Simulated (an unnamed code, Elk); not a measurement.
# InP: a sweep of one setting

```
In P
1.0
     0.00000    2.85500    2.85500
     2.85500    0.00000    2.85500
     2.85500    2.85500    0.00000
In P
1 1
Direct
  0.00000 0.00000 0.00000
  0.50000 0.50000 0.50000
```

Atoms are numbered in the order listed.

Conventional cell: a = 5.710 Å, b = 5.710 Å, c = 5.710 Å, α = 90.00°, β = 90.00°, γ = 90.00°. In (atom 1) has 6 P at 2.85 Å as nearest neighbours. Around P (atom 2) lie 6 In at 2.85 Å.

The cell comes from COD entry 1538565, which wasn't checked; take it as a given geometry.

Spin–orbit coupling is left out, though it moves levels of the heavy atoms by tenths of an eV or more.

Sphere radii of the base run: In 2.60, P 2.20 bohr.

Method: Elk 11.2.3 with local patches, DFT, PBE, all-electron APW+lo, Dirac cores, scalar-relativistic bands.

Settings: a Γ-centred 9×9×9 k mesh, Fermi–Dirac smearing of 0.0544 eV, R·Kmax = 8 on the mean sphere radius, lmax = 10, no spin polarisation; local orbitals for empty d or f shells were added to the species files; the unnamed code's LAPW agrees with Elk's plain run of this crystal in finding no gap (where the two part, Elk's levels and gaps are left out). One setting is then changed at a time.

```csv
lmaxo,free energy less the base's (meV/atom),In1 1s below the Fermi level (eV),charge in the sphere of In1 (e),loops,basis size at Γ
7 (base),0.0,27732.89,47.233,17,213
4,5.3,27732.89,47.231,17,213
9,-0.1,27732.89,47.233,17,213
```

Wall-clock times with 2 atoms in the input: unnamed code, 11 s, on one thread of Arm Neoverse N1 or Intel Xeon 6975P-C (Granite Rapids), where recorded. Each time covers all that its run computed. Some hosts were shared with other jobs. The unnamed code was a development build.
